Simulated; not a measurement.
## MoN2 under changes of volume

One of the cells (12.945 Å³/atom); the others are scaled copies at fixed shape and fractional positions:

```
Mo N
1.0
     5.36471   -1.86900    0.00000
     5.36471    1.86900    0.00000
    -1.58576    0.00000    3.87321
Mo N
2 4
Direct
  0.61685 0.61685 0.30784
  0.38315 0.38315 0.69216
  0.58500 0.58500 0.84491
  0.41501 0.41501 0.15509
  0.83340 0.83340 0.55653
  0.16659 0.16659 0.44347
```

The cell comes from a database or a generator and needn't be the stable form of this composition.

* Program: an electronic-structure code
* Functional: PBE
* Potentials or basis: built-in PAW
* Cutoff: 420 eV (not typed: the program's choice for these potentials)
* k mesh: 8 × 8 × 7
* Occupations: fermi-dirac, width 0.05 eV
* Spin: no spin polarisation

```csv
volume (Å³/atom),energy over the lowest point (meV/atom),pressure (GPa),largest force (eV/Å)
12.168,?,?,?
12.427,4.80,5.5,0.341
12.686,0.00,0.5,0.179
12.945,2.95,-4.0,0.419
13.204,12.76,-8.1,0.754
13.463,28.82,-11.7,1.065
13.722,50.44,-15.0,1.354
```

Task: What does the run at 12.168 Å³/atom give?

Result: Energy over the lowest point 18.17 meV/atom; pressure 11.1 GPa; largest force 0.742 eV/Å.

Worked out: A Birch-Murnaghan fit of order 3 (a polynomial in V^(-2/3)) to the other rows has its minimum at 12.71 Å³/atom with B0 = V·E''(V) = 231 GPa and B' = 4.3 at fixed shape and positions, which overstates the stiffness. It gives 18.18 meV/atom at 12.168 Å³/atom, against the run's 18.17, and -dE/dV = 11.1 GPa, against 11.1.

Energies are extrapolated to zero smearing.

Caveats: forces of over 1 eV/Å show positions far from the minimum, so gaps and moduli don't describe the material at rest (some runs).

Cost: 7 timed runs behind this (PBE single point; inputs of 6 atoms) took 7.6 to 11 s of wall time each (median 7.7 s), on 2 threads of Arm Neoverse V1. Launch command: `dft run input.yaml --threads 2 --pin off --max-ram 5120MiB --backend cpu --events-out ev --progress --plain --runs-dir out`. The hosts were shared with other jobs. The program was a development build.
